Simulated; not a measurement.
## ReB$_{2}$: computed properties

All numbers below come from an electronic-structure code, DFT PBEsol, scalar-relativistic, plane waves, PAW.

Plane waves to 420 eV, a k mesh through Γ of 12×12×6 on the computed 6-atom cell and Gaussian smearing (0.10 eV); no spin polarisation.

The structure is relaxed at this level of theory with its symmetry kept. Whether it is the stable form of this composition wasn't checked.

It takes space group P6_3/mmc (No. 194, hexagonal). The conventional cell has a = 2.889 Å, b = 2.889 Å, c = 7.457 Å, α = 90.00°, β = 90.00°, γ = 120.00°. Around Re (site symmetry -6m2) lie 8 B at 2.22 to 2.25 Å. B (site symmetry 3m) is surrounded by 3 B at 1.82 Å.

```json
{
 "Volume per atom": "8.99 Å³",
 "Formation energy from the elements' standard states (uncorrected)": "-0.464 eV/atom",
 "Kohn–Sham band gap": "none (metal)",
 "Density of states at the Fermi level": "1.28 states/eV per cell",
 "Löwdin character within 0.5 eV of the Fermi level": "Re 5d 77 %, B 2p 20 %",
 "Bulk modulus": "349 GPa",
 "Its pressure derivative": "4.1",
 "Bader charges (e)": "Re (2 in the cell) 0.47, B (4 in the cell) -0.23"
}
```

Spin-orbit coupling is left out, which matters for the bands of heavy elements.

Time and hardware: 11 of the runs behind this (inputs of 2 to 12 atoms) took 0.59 to 28 s of wall time each (median 7.2 s), on 1 to 8 threads of Intel Xeon 6975P-C (Granite Rapids), where recorded. Some hosts were shared with other jobs. The program was a development build.
